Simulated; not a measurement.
Space group I-42d (No. 122). a = 5.554 Å, b = 5.554 Å, c = 8.697 Å, α = 90.00°, β = 90.00°, γ = 90.00°
```
atom site symmetry x y z
  Si    4a      -4..  0.0000  0.0000  0.0000
   S    8d       .2.  0.2177  0.2500  0.1250
```

Equation of state of this SiS₂ structure (not necessarily the ground state), with shape and atoms relaxed at each volume where symmetry leaves them free. These are results of an electronic-structure code, DFT r2SCAN, scalar-relativistic, plane waves, PAW, not measurements.

Plane waves to 500 eV, a k mesh through Γ of 6×6×6 on the computed 6-atom cell and Gaussian smearing (0.02 eV); no spin polarisation.

```tsv
V (Å³/atom)	E − E(largest V) (meV/atom)	P (GPa)	gap on mesh (eV)
21.013	1.47	2.00	3.22
21.684	-4.52	0.97	3.40
22.355	-6.46	-0.01	3.53
23.025	-4.74	-0.80	3.66
23.696	0.00	-1.47	3.78
```

Question: Fit a third-order Birch–Murnaghan equation to E(V).

Answer: V0 = 22.36 Å³/atom, B0 = 28 GPa, B0' = 3.7.

Wall-clock times with 6 atoms in the input, where recorded: r2SCAN fixed-volume relaxation (4 runs), 41 to 66 s each; r2SCAN cell relaxation, 63 s. They ran on 2 threads of Arm Neoverse V1. This isn't a like-for-like benchmark. The hosts were shared, so the times are rough. The program was a development build.
